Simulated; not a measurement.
**All-electron card of Th$_{2}$SbN$_{2}$**

```
Th Sb N
1.0
    -2.02450    2.02450    6.78500
     2.02450   -2.02450    6.78500
     2.02450    2.02450   -6.78500
Th Sb N
2 1 2
Direct
  0.34400 0.34400 0.00000
  0.65600 0.65600 0.00000
  0.00000 0.00000 0.00000
  0.25000 0.75000 0.50000
  0.75000 0.25000 0.50000
```

Atoms are numbered in the order listed.

The conventional cell has a = 4.049 Å, b = 4.049 Å, c = 13.570 Å, α = 90.00°, β = 90.00°, γ = 90.00°. Th (atom 1) has 4 N at 2.39 Å as nearest neighbours. Around Sb (atom 3) lie 8 Th at 3.56 Å and 8 N at 3.95 Å and 4 Sb at 4.05 Å. N (atom 4) is surrounded by 4 Th at 2.39 Å.

The cell comes from COD entry 2106251, which wasn't checked; take it as a given geometry.

No spin–orbit coupling, which matters for the heavy atoms here.

All numbers are computed: DFT, PBE, all-electron LAPW, scalar-relativistic; DFT, PBE, PAW with the program's default frozen-core files, scalar-relativistic.

For LAPW: a Γ-centred 7×7×9 k mesh, Fermi–Dirac smearing of 0.01 eV, basis error target 1 meV/atom, no spin polarisation; this mesh doesn't keep the crystal's whole symmetry, which leaves small spurious terms. PAW takes a cutoff of 420 eV at this cell. The runs share mesh, smearing and spin set-up. Values come from LAPW unless marked.

```json
{
  "Pressure at this cell": "-4.18 GPa",
  "Band gap": "none: with an odd electron count and no spin polarisation the bands can't all be full, a metal in this set-up (spin order or a larger cell could open a gap)",
  "Stress xx, yy, zz (compression positive)": "-3.71, -3.71, -5.11 GPa",
  "Largest force": "2.778 eV/Å on Th2",
  "Density of states at the Fermi level (0.2 eV bin)": "2.58 states/eV per cell",
  "Löwdin charges (with 0.08 e of the cell spilling out of the atomic basis, so their sizes and signs hang on that basis)": "Th1 0.69, Sb3 -0.33, N4 -0.49 e",
  "Bader charges (from the PAW run)": "Th1 +2.16, Sb3 -1.13, N4 -1.60 e",
  "Volume per atom": "22.25 Å³"
}
```

Of two timed runs behind this (inputs of 5 atoms), the shorter needed 36 s of wall time and the longer 2.7 min, on 2 threads (processor not recorded). The program was a development build.
